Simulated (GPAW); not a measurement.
The system is MnRh.

```
Rh Mn
1.0
     3.04400    0.00000    0.00000
     0.00000    3.04400    0.00000
     0.00000    0.00000    3.04400
Rh Mn
1 1
Direct
  0.50000 0.50000 0.50000
  0.00000 0.00000 0.00000
```

| Quantity | Value |
| --- | --- |
| Program | GPAW 26.7.0 |
| Task | single point |
| Functional | PBE |
| Potentials or basis | GPAW PAW data sets (gpaw-data 1.2.1) |
| Cutoff | 600 eV |
| Basis | pw |
| k mesh | 9 × 9 × 9 |
| Occupations | fermi-dirac, width 0.05 eV |
| Spin | collinear spin, ferromagnetic start |
| Starting moments | [0.6, 4.0] μB |

On this cell: pressure -0.8 GPa; largest force zero by symmetry; net moment 4.08 μB per cell; site moments Rh +0.52; Mn +3.41 μB; band gap on the k mesh none (metal or under the smearing width).

The same run follows on a disturbed copy (atoms moved at random, drawn with an rms of 0.05 Å):

```
Rh Mn
1.0
     3.04400    0.00000    0.00000
     0.00000    3.04400    0.00000
     0.00000    0.00000    3.04400
Rh Mn
1 1
Direct
  0.51724 0.48906 0.51121
  0.99562 0.98438 0.01042
```

Problem. What changes?

Solution. The energy (extrapolated to zero smearing) moves by +7.0 meV/atom; pressure -0.5 GPa; largest force 0.414 eV/Å; net moment 4.07 μB per cell; site moments Rh +0.52; Mn +3.41 μB; band gap on the k mesh none (metal or under the smearing width).

Forces in eV/Å, atoms in the order of the input:
```
Rh  -0.404 -0.089 -0.015
Mn   0.404  0.089  0.015
```

Stress tensor (GPa, compression positive):
```
-0.66  0.09  0.01
 0.09 -0.38  0.00
 0.01  0.00 -0.37
```

Run times: of two timed runs behind this (PBE single point; inputs of 2 atoms), the shorter took 37 s of wall time and the longer 6.2 min, on one thread of Arm Neoverse V2. The hosts were shared with other jobs.
